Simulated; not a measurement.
A crystal relaxed with r2SCAN has space group P2_1/c (No. 14) and a = 5.558 Å, b = 5.587 Å, c = 9.624 Å, β = 125.2°.

| atom | site | x | y | z |
| --- | --- | --- | --- | --- |
| La | 4e | 0.2564 | 0.4679 | 0.7495 |
| Mg | 2c | 0.0000 | 0.5000 | 0.0000 |
| Ti | 2b | 0.5000 | 0.0000 | 0.0000 |
| Xx | 4e | 0.8207 | 0.5172 | 0.7429 |
| Xx | 4e | 0.3339 | 0.2786 | 0.0422 |
| Xx | 4e | 0.7360 | 0.2089 | 0.9594 |

r2SCAN gives a direct gap of 3.68 eV at Γ. The HSE06 gap is direct at Γ: 4.94 eV. PBE gives a direct gap of 3.26 eV at Γ. Meshes: r2SCAN 6×6×4, HSE06 4×4×2, PBE 6×6×4. r2SCAN's ε∞ is 4.9, 4.8 and 4.8 along x, y and z.

Q: Which element is Xx?
A. Se
B. S
C. O
D. Te

A: C. Xx is O: La2MgTiO6 (P2_1/c) from a database of computed structures. Around La lie 8 O at 2.40–2.80 Å; around Mg lie 6 O at 2.07 Å; around Ti lie 6 O at 1.96–1.97 Å; around O lie 1 Ti at 1.96 Å and 1 Mg at 2.07 Å and 2 La at 2.40–2.56 Å; around O lie 1 Ti at 1.97 Å and 1 Mg at 2.07 Å and 3 La at 2.44–2.80 Å; around O lie 1 Ti at 1.96 Å and 1 Mg at 2.07 Å and 3 La at 2.44–2.80 Å.

The values are computed, spin-unpolarised, and not measurements.

Spin-orbit coupling is left out.

The meshes of the hybrids are coarse, so their gaps aren't converged to the digits shown.

For a response run the program warns that the ground state's bands aren't all converged, so ε∞ carries an extra error.

Timing: 7 timed runs behind this (inputs of 20 atoms) needed 35 s to 3.2 min of wall time each (median 68 s), on one NVIDIA H100 GPU, with 2 threads of AMD EPYC 7R13 (Zen 3). For example: PBE relaxation, 35 s; r2SCAN single point, 48 s; PBE band structure, 54 s; r2SCAN relaxation, 68 s; HSE06 single point, 3 min. Each time covers all that its run computed. The hosts were shared, and the program was a development build.
